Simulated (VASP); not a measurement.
Runs of VASP 6.6.1 on TlI. Symmetry: Pm-3m, No. 221, cubic system. The conventional cell has a = 4.198 Å, b = 4.198 Å, c = 4.198 Å, α = 90.00°, β = 90.00°, γ = 90.00°. Around Tl (site symmetry m-3m) lie 8 I at 3.64 Å. Around I (site symmetry m-3m) lie 8 Tl at 3.64 Å. 

```tsv
level	spin	fixed moment (μB)	cell	k mesh	smearing	pressure (GPa)	moment (μB)
BLYP+D4	collinear, typed start	1.0	volume scaled by 1.04	6 × 6 × 6	gaussian 0.05 eV	1.3	1.00
BLYP+D4	collinear, typed start	1.0	volume scaled by 0.94	6 × 6 × 6	gaussian 0.05 eV	1.8	1.00
PBE	off	-	as given	4 × 4 × 4	fermi-dirac 0.02 eV	1.3	-
BLYP+D4	collinear, typed start	1.0	volume scaled by 1.02	6 × 6 × 6	gaussian 0.05 eV	(a)	1.00
```

Alike in all rows: task single point; potentials or basis VASP PAW PBE potentials, release 64 (Tl_d, I); cutoff (eV) 520.

Task: Estimate the missing entries.

Result: (a) 7.1.

Caveats: the PAW data sets were made with another functional, which shifts forces and pressure a little (some runs); the total moment is fixed, so each spin has its own Fermi level (some runs).

Wall times with 2 atoms in the input: PBE single point, 13 s; BLYP+D4 single point (3 runs), 35 to 51 s each. They ran on one MPI rank of Intel Xeon Platinum 8559C (Emerald Rapids). Launch command: `mpirun -np 1 vasp_std > vasp.out`. The times give a sense of scale, and aren't a controlled comparison. The hosts were shared with other jobs.
